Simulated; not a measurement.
# Nb, bcc: geometry optimisation

Level of theory: DFT, RPBE, plane waves (420 eV) with PAW, scalar-relativistic. The PAW files were generated under PBE, with cores re-solved for the functional.

k-point mesh 13×13×13, Fermi-Dirac smearing 0.1 eV, no spin polarisation. Cell and atoms relax.

Starting structure:

```xyz
1
Lattice="-1.6502 1.6502 1.6502 1.6502 -1.6502 1.6502 1.6502 1.6502 -1.6502" Properties=species:S:1:pos:R:3 pbc="T T T"
Nb    0.0000    0.0000    0.0000
```

Question: What cell does the relaxation end in?

Answer: Im-3m with a = 3.329 Å; 18.44 Å³ per atom against 17.98 at the start (2.6 %).

Question: How much energy does the relaxation gain?

Answer: 6.1 meV per atom.

A run of the RPBE relaxation behind this took 2.5 s on 4 threads (processor not recorded). The program was a development build.
